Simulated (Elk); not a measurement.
**Core levels of TbZn**

```
CELL_PARAMETERS angstrom
3.56257 0.00000 0.00000
0.00000 3.56257 0.00000
0.00000 0.00000 3.56257
ATOMIC_POSITIONS crystal
Tb 0.00000 0.00000 0.00000
Zn 0.50000 0.50000 0.50000
```

Atoms are numbered in the order listed.

The cell is the one relaxed in the Materials Project (mp-836), not relaxed further here; entries there can be hypothetical.

Semilocal functionals without a Hubbard term describe localised f shells poorly; where the shell is localised, the real material differs.

Runs of this kind can end on a higher state of the open shell or of the magnetic order, so this needn't be the ground state of the method.

Theory: DFT, PBE, all-electron APW+lo, Dirac cores, scalar-relativistic bands in Elk 11.2.3 with local patches.

Sampling and basis: a Γ-centred 9×9×9 k mesh, Fermi–Dirac smearing of 0.0816 eV, R·Kmax = 8 on the mean sphere radius, lmax = 10, spin-polarised from start moments Tb1 up, ending with a cell moment of 6.07 μB; no run of a second program bears this one out, and levels, gaps and moments can depend on Elk's basis and start.

Levels are Kohn–Sham eigenvalues in eV below the Fermi level. Cores are solved by the Dirac equation on point nuclei, without Breit or QED terms; the bands are scalar-relativistic. These are initial-state values: measured binding energies are usually larger (except deep s levels of the heaviest atoms), while splittings and shifts carry over better.

Tb1 (sphere radius 2.80 bohr, 63.14 e inside): 1s 51805.6, 2s 8582.9, 2p1/2 8155.6, 2p3/2 7409.0, 3s 1903.89, 3p1/2 1718.24, 3p3/2 1564.11, 3d3/2 1244.60, 3d5/2 1210.98, 4s 376.85, 4p1/2 304.09, 4p3/2 269.69, 4d3/2 149.91, 4d5/2 143.68
Zn2 (sphere radius 2.40 bohr, 28.94 e inside): 1s 9520.2, 2s 1154.91, 2p1/2 1016.68, 2p3/2 992.80, 3s 126.01

Task: What are the spin–orbit splittings of the core shells of Tb1?

Result: 2p 746.6 eV, 3p 154.1 eV, 3d 33.6 eV, 4p 34.4 eV, 4d 6.2 eV.

Time and hardware: the Elk run behind this (2 atoms in its input) took 4 min of wall time on one thread (processor not recorded).
